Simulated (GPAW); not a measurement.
The system is V.

```
CELL_PARAMETERS angstrom
-1.51435 1.51435 1.51435
1.51435 -1.51435 1.51435
1.51435 1.51435 -1.51435
ATOMIC_POSITIONS crystal
V 0.00000 0.00000 0.00000
```

| Property | Result |
| --- | --- |
| Program | GPAW 26.7.0 |
| Task | relaxation of cell and atoms |
| Functional | RPBE |
| Dispersion | D4 |
| Potentials or basis | the program's PAW data sets (release 1.2.1) made for this functional |
| Cutoff | 600 eV |
| Basis | pw |
| k mesh | 12 × 12 × 12 |
| Occupations | fermi-dirac, width 0.05 eV |
| Spin | collinear spin, ferromagnetic start |
| Starting moments | [2.0] μB |

At the start: pressure -6.3 GPa; volume 13.89 Å³/atom.

Where does the relaxation end?

Over 3 steps the energy falls by 10.2 meV/atom and the volume is 13.38 Å³/atom (-3.7 %); space group Im-3m (No. 229, to 0.05 Å); moment 0.00 μB per cell.

Step by step:
```tsv
step	energy change (eV)	largest force (eV/Å)	pressure (GPa)	volume (Å³)
1	0.0000	0.0000	-6.28	13.89
2	-0.0088	0.0000	-2.41	13.57
3	-0.0102	0.0000	0.08	13.38
```

Final structure:
```cif
data_structure
_symmetry_space_group_name_H-M 'P 1'
_symmetry_Int_Tables_number 1
_cell_length_a 2.5905
_cell_length_b 2.5905
_cell_length_c 2.5905
_cell_angle_alpha 109.471
_cell_angle_beta 109.471
_cell_angle_gamma 109.471
_cell_volume 13.38
loop_
_atom_site_label
_atom_site_type_symbol
_atom_site_fract_x
_atom_site_fract_y
_atom_site_fract_z
_atom_site_occupancy
V1 V 0.00000 0.00000 0.00000 1
```

Caveat: each step starts from the last one's moments, so a moment once lost doesn't come back; the real-space grid changes only in steps as the cell moves; pairwise dispersion overbinds metals, which lowers pressure and volume.

Cost: the RPBE+D4 cell relaxation behind this needed 48 s of wall time on one thread of Arm Neoverse V2. The host was shared with other jobs, which can slow a run.
